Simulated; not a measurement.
**BiO: the effect of functional**

Crystal: BiO.

```
CELL_PARAMETERS angstrom
2.01314 1.16229 3.14301
-2.01314 1.16229 3.14301
0.00000 -2.32458 3.14301
ATOMIC_POSITIONS crystal
Bi 0.00727 0.00727 0.00727
O 0.26773 0.26773 0.26773
```

The cell comes from a database or a generator and needn't be the stable form of this composition.

The cell isn't the ideal one: volume scaled by 1.02.

Alike in all runs:

| Item | Value |
| --- | --- |
| Program | unnamed code |
| Task | single point |
| Potentials or basis | all-electron LAPW, scalar-relativistic |
| Cutoff | 291 eV (chosen from the basis error) |
| Basis error allowed | 0.001 eV/atom |
| k mesh | 8 × 8 × 8 |
| Occupations | fermi-dirac, width 0.05 eV |
| Spin | no spin polarisation |

Q: One run gave: pressure -6.4 GPa; largest force 0.05 eV/Å. Which functional did it use?
A. LDA
B. r2SCAN
C. PBEsol

A: A.

```csv
functional,pressure (GPa),largest force (eV/Å)
LDA,-6.4,0.05
PBEsol,-4.3,0.04
r2SCAN,-3.4,0.01
```

Caveats: an odd number of electrons without spin polarisation forces a metal; a magnetic or distorted state may lie lower.

Runs at the PBE level aren't shown here.

Wall times with 2 atoms in the input: LDA single point, 69 s; PBEsol single point, 77 s; r2SCAN single point, 88 s. They ran on one thread of Arm Neoverse N1. This isn't a like-for-like benchmark. The hosts were shared, and the program was a development build.
